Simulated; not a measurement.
Method: DFT PBE, scalar-relativistic, plane waves, PAW. Settings: cutoff 420 eV, Γ-centred meshes spaced at most about 0.3 Å⁻¹ (2π included), Gaussian smearing. No spin polarisation.

All energies are static (0 K, no zero-point motion).

Two forms of CaCd2P2 were relaxed alike.

A.

```cif
data_structure
_symmetry_space_group_name_H-M 'P-3m1'
_symmetry_Int_Tables_number 164
_cell_length_a 4.3124
_cell_length_b 4.3124
_cell_length_c 7.0624
_cell_angle_alpha 90.000
_cell_angle_beta 90.000
_cell_angle_gamma 120.000
_cell_volume 113.74
loop_
_atom_site_label
_atom_site_type_symbol
_atom_site_symmetry_multiplicity
_atom_site_Wyckoff_symbol
_atom_site_fract_x
_atom_site_fract_y
_atom_site_fract_z
_atom_site_occupancy
Ca1 Ca 1 a 0.00000 0.00000 0.00000 1
Cd1 Cd 2 d 0.33333 0.66667 0.63896 1
P1 P 2 d 0.33333 0.66667 0.23936 1
```

B.

```cif
data_structure
_symmetry_space_group_name_H-M 'R-3m:H'
_symmetry_Int_Tables_number 166
_cell_length_a 4.2596
_cell_length_b 4.2596
_cell_length_c 23.9425
_cell_angle_alpha 90.000
_cell_angle_beta 90.000
_cell_angle_gamma 120.000
_cell_volume 376.21
loop_
_atom_site_label
_atom_site_type_symbol
_atom_site_symmetry_multiplicity
_atom_site_Wyckoff_symbol
_atom_site_fract_x
_atom_site_fract_y
_atom_site_fract_z
_atom_site_occupancy
Ca1 Ca 3 a 0.00000 0.00000 0.00000 1
Cd1 Cd 6 c 0.33333 0.66667 0.89739 1
P1 P 6 c 0.66667 0.33333 0.92628 1
```

Question: Which is lower in energy, and by how much?

Answer: A is lower, by 156 meV/atom. A has space group P-3m1 (No. 164), 22.7 Å³/atom and a gap of 0.82 eV on its mesh; B has space group R-3m (No. 166), 25.1 Å³/atom and a gap of 0.42 eV. Counting P atoms around Ca and Cd (those within 1.25 times the shortest such distance or 1.15 times the sum of covalent radii, 1.27 where that leaves under three), A has Ca 6, Cd 4 and B has Ca 6, Cd 3. In A, Ca has 6 P at 3.01 Å and 6 Cd at 3.56 Å; Cd has 3 P at 2.63 Å, 1 P at 2.82 Å, 3 Cd at 3.17 Å and 3 Ca at 3.56 Å; P is surrounded by 3 Cd at 2.63 Å, 1 Cd at 2.82 Å and 3 Ca at 3.01 Å. In B, Ca has 6 P at 3.03 Å and 6 Cd at 3.48 Å; Cd has 3 P at 2.55 Å and 3 Ca at 3.48 Å; P has 3 Cd at 2.55 Å and 3 Ca at 3.03 Å. Origin: A, reached from a cell as deposited in COD, among other starts; B, invented.

No dispersion correction is applied, so the spacing and binding between layers, chains or molecules are poorly described (R-3m), and this can change margins and order among such cells. Kohn–Sham gaps at this level usually fall short of measured ones. Cells relaxed within their symmetry can be saddle points.
